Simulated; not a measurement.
A relaxed cell of GeAs against its rivals

Atoms and cell were relaxed at zero pressure (5.3 % in volume from the start). The relaxed cell:

```xyz
2
Lattice="0.0000 3.7348 0.0000 3.7348 0.0000 0.0000 1.8674 1.8674 -3.0192" Properties=species:S:1:pos:R:3 pbc="T T T"
As    1.8674    1.8674   -0.5060
Ge    0.0000    0.0000   -0.0133
```

Space group I4mm (No. 107); conventional cell a = 3.735 Å, b = 3.735 Å, c = 6.038 Å, α = 90.00°, β = 90.00°, γ = 90.00°.

Computed with plane-wave PAW DFT: PBE, 420 eV cutoff, 10×10×10 Γ-centred mesh, fermi-dirac occupations of width 0.100 eV. Spin: none; no U, no spin-orbit coupling.

Q: What is its formation energy?

A: 0.057 eV an atom at 0 K against the elements' lowest computed crystals and the free molecules of gases, with no empirical correction.

Q: Does it lie on the convex hull?

A: Among the phases that we computed and relaxed alike, the lowest mixture with other formulas is 25 % Ge + 75 % GeAs2 (shares of atoms). The cell lies 94 meV an atom above it, so it would gain by splitting into them.

The start was: a database entry at a slightly scaled volume.

Caveats: differences under 20 meV an atom lie within the error of meshes and cutoff; the relaxation keeps the start's symmetry, so a distorted cell may lie lower.

Run time: the run behind this (2 atoms in its input) took 31 s on 2 threads of Arm Neoverse V1, with a peak memory of 0.41 GiB. Launch command: `dft run input.yaml --threads 2 --pin off --max-ram 2560MiB --backend cpu --events-out ev --progress --plain --runs-dir out`. The host was shared, and the program was a development build.
